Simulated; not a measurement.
Runs of the program on TaRu. Symmetry: Cmmm, No. 65, orthorhombic system. The conventional cell has a = 3.308 Å, b = 4.683 Å, c = 4.162 Å, α = 90.00°, β = 90.00°, γ = 90.00°. Ta (site symmetry mmm) is surrounded by 4 Ru at 2.66 Å and 4 Ta at 2.87 Å. Around Ru (site symmetry mmm) lie 4 Ta at 2.66 Å and 4 Ru at 2.87 Å. The cell comes from a database or a generator and needn't be the stable form of this composition.

```tsv
level	potentials or basis	spin	k mesh	smearing	gap on the mesh (eV)	pressure (GPa)
RPBE	all-electron LAPW, scalar-relativistic	off	10 × 10 × 7	gaussian 0.05 eV	none	3.1
PBE+D3(BJ)	all-electron LAPW, relativistic spinors	SOC, no magnetisation	7 × 7 × 5	methfessel-paxton 0.2 eV	none	-6.8
PBEsol	all-electron LAPW, scalar-relativistic	off	10 × 10 × 7	gaussian 0.1 eV	none	(a)
LDA	all-electron LAPW, relativistic spinors	SOC, no magnetisation	10 × 10 × 7	methfessel-paxton 0.1 eV	none	-14.0
```

Alike in all rows: task single point; cell as given; cutoff (eV) 296; basis error allowed 0.001 eV/atom.

Problem. Estimate the missing entries.

Solution. (a) -8.7.

Caveats: the k mesh is thin for a metal, which can move the energy by tens of meV per atom (some runs); pairwise dispersion overbinds metals, which lowers pressure and volume (some runs).

A k mesh can miss the band edges, and rows without SOC leave out spin-orbit coupling on Ru, Ta.

A gap of «none» marks a metal or a gap under the smearing width.

Wall time of the runs with 2 atoms in the input: RPBE single point, 54 s; PBEsol single point, 56 s; PBE+D3(BJ) single point with spin-orbit coupling, 4.2 min; LDA single point with spin-orbit coupling, 10 min. They ran on one thread of Arm Neoverse V2. The times give a sense of scale, and aren't a controlled comparison. The hosts were shared with other jobs. The program was a development build.
